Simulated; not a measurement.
Set up this calculation, as the native input.

* Task: band structure
* Functional: PBEsol
* Potentials or basis: all-electron LAPW, scalar-relativistic
* Cutoff: 271 eV (chosen from the basis error)
* Basis error allowed: 0.002 eV/atom
* k mesh: 9 × 9 × 4
* Occupations: fermi-dirac, width 0.05 eV
* Spin: no spin polarisation

TaSe2:

```
Ta Se
1.0
     3.50985    0.00000    0.00000
    -1.75492    3.03962    0.00000
     0.00000    0.00000    6.59960
Ta Se
1 2
Direct
  0.00000 0.00000 0.00000
  0.33333 0.66667 0.24661
  0.66667 0.33333 0.75339
```

The cell is a database's computed one.

One way to write it, as run:

input.yaml

```yaml
crystal:
  lattice:
    - [3.5098476785, 0.0, 0.0]
    - [-1.7549238393, 3.039617253, 0.0]
    - [0.0, 0.0, 6.59959885]
  atoms:
    - { symbol: Ta, position: [0.0, 0.0, 0.0] }
    - { symbol: Se, position: [0.3333333333, 0.6666666667, 0.24660727] }
    - { symbol: Se, position: [0.6666666667, 0.3333333333, 0.75339273] }
kpoints:
  mp_grid: { grid: [9, 9, 4] }
  band_path:
    path:
      - [0.0, 0.0, 0.0]
      - [0.5, 0.0, 0.0]
      - [0.3333333333, 0.3333333333, 0.0]
      - [0.0, 0.0, 0.0]
      - [0.0, 0.0, 0.5]
      - [0.5, 0.0, 0.5]
      - [0.3333333333, 0.3333333333, 0.5]
      - [0.0, 0.0, 0.5]
    npoints: 8
scf:
  occupations: { method: fermi_dirac, width: 0.05 }
hamiltonian:
  xc: pbesol
  pseudopotentials: { kind: all_electron, lapw: { basis_error: 0.002 } }
output:
  forces: true
  stress: true
  eigenvalues: true
```

Potentials or basis: all-electron LAPW, scalar-relativistic.

Launch:

```bash
$ dft run input.yaml --threads 2 --pin off --max-ram 8192MiB --backend cpu --events-out ev --progress --plain --runs-dir out
```

It gave:

```json
{
 "Pressure": "-2.6 GPa",
 "Largest force": "0.026 eV/Å",
 "Band gap along the path": "none (metal or under the smearing width)"
}
```

Caveat: spin-orbit coupling is left out, which moves the levels of the heavy elements; this functional lacks dispersion, which binds the layers, so the pressure and a relaxed spacing across them are unreliable.

It took 33 s on 2 threads of Arm Neoverse V1 (shared host), peak memory 0.51 GiB.
